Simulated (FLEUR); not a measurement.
## InTe: band structure with PBEsol

The system is InTe.

```xyz
2
Lattice="0.0000 3.0800 3.0800 3.0800 0.0000 3.0800 3.0800 3.0800 0.0000" Properties=species:S:1:pos:R:3 pbc="T T T"
Te    3.0800    3.0800    3.0800
In    0.0000    0.0000    0.0000
```

```yaml
Program: FLEUR MaX-R8.1 (later development tree)
Task: band structure
Functional: PBEsol
Potentials_or_basis: all-electron
Basis: FLAPW
Kmax: 4.1 1/bohr
k_mesh: 8 × 8 × 8
Occupations: fermi-dirac, width 0.05 eV
Spin: no spin polarisation
Gmax: 12.7 1/bohr
Muffin-tin_radii: Te 2.66, In 2.66 bohr
lmax: Te 11, In 11
Local_orbitals_a_species: Te 6, In 5
Max_iterations: 60
Mixing_factor: 0.05
Mixer: Anderson
Mixer_history: 15
Density_convergence: 1e-05 me/bohr^3
```

| Item | Value |
| --- | --- |
| Band gap along the path | none (metal or under the smearing width) |
| Valence electrons inside the program's atomic spheres | Te 20.14; In 19.41 (radii Te 2.66, In 2.66 bohr) |

Levels at the corners of the path, in eV from the Fermi level:
```csv
point,band 19,band 20,band 21,band 22,band 23,band 24,band 25,band 26
Γ,-2.36,-1.71,-1.71,-1.71,5.20,5.20,5.20,5.45
X,-5.37,-4.13,-3.37,-3.37,2.60,6.79,6.79,7.94
W,-5.61,-4.55,-4.55,0.24,2.46,5.17,5.17,8.03
K,-5.85,-4.93,-2.84,-1.54,3.89,4.66,5.68,6.65
Γ,-2.36,-1.71,-1.71,-1.71,5.20,5.20,5.20,5.45
L,-7.11,-1.46,-1.46,0.97,1.84,1.84,2.02,8.51
U,-5.85,-4.93,-2.84,-1.54,3.89,4.66,5.68,6.65
W,-5.61,-4.55,-4.55,0.24,2.46,5.17,5.17,8.03
L,-7.11,-1.46,-1.46,0.97,1.84,1.84,2.02,8.51
K,-5.85,-4.93,-2.84,-1.54,3.89,4.66,5.68,6.65
U,-5.85,-4.93,-2.84,-1.54,3.89,4.66,5.68,6.65
X,-5.37,-4.13,-3.37,-3.37,2.60,6.79,6.79,7.94
```

Core levels (eV from the Fermi level):
```csv
atom,levels
1 Te,"1s1/2 -31587.1, 2s1/2 -4839.0, 2p1/2 -4534.1, 2p3/2 -4259.8, 3s1/2 -959.2, 3p1/2 -833.9, 3p3/2 -782.7, 4s1/2 -159.5, 3d3/2 -561.4, 3d5/2 -550.7"
2 In,"1s1/2 -27718.5, 2s1/2 -4146.1, 2p1/2 -3866.8, 2p3/2 -3656.1, 3s1/2 -783.4, 3p1/2 -670.7, 3p3/2 -632.6, 3d3/2 -433.1, 3d5/2 -425.3"
```

Run time: 56 s on 1 thread of Arm Neoverse V1 (shared host), peak memory 0.07 GiB.

Caveat: spin-orbit coupling is left out, which moves the levels of the heavy elements.
